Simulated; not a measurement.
NbRu, 2 atoms in the cell. It takes space group P4/mmm (No. 123, tetragonal). Conventional cell: a = 3.000 Å, b = 3.000 Å, c = 3.380 Å, α = 90.00°, β = 90.00°, γ = 90.00°. Around Ru (site symmetry 4/mmm) lie 8 Nb at 2.71 Å and 4 Ru at 3.00 Å. Nb (site symmetry 4/mmm) has 8 Ru at 2.71 Å and 4 Nb at 3.00 Å as nearest neighbours. 

```yaml
Program: an electronic-structure code
Task: density of states
Functional: r2SCAN
Dispersion: D4
Potentials_or_basis: built-in PAW
Cutoff: 500 eV
Density_cutoff: 2000 eV
k_mesh: 9 × 9 × 8
Occupations: fermi-dirac, width 0.05 eV
Spin: no spin polarisation
Driver: chain
```

Potentials or basis: built-in PAW.

Run with:

```console
$ python run.py
```

Hardware: 2 threads of Arm Neoverse V1, on a shared host.

Question: How long does it take, and how much memory?

Answer: Run time: 8.2 s on 2 threads of Arm Neoverse V1, on a shared host, peak memory 0.54 GiB. Counts: scf iterations 7, plane waves 805, k points 75, bands 21, engine runs 1.
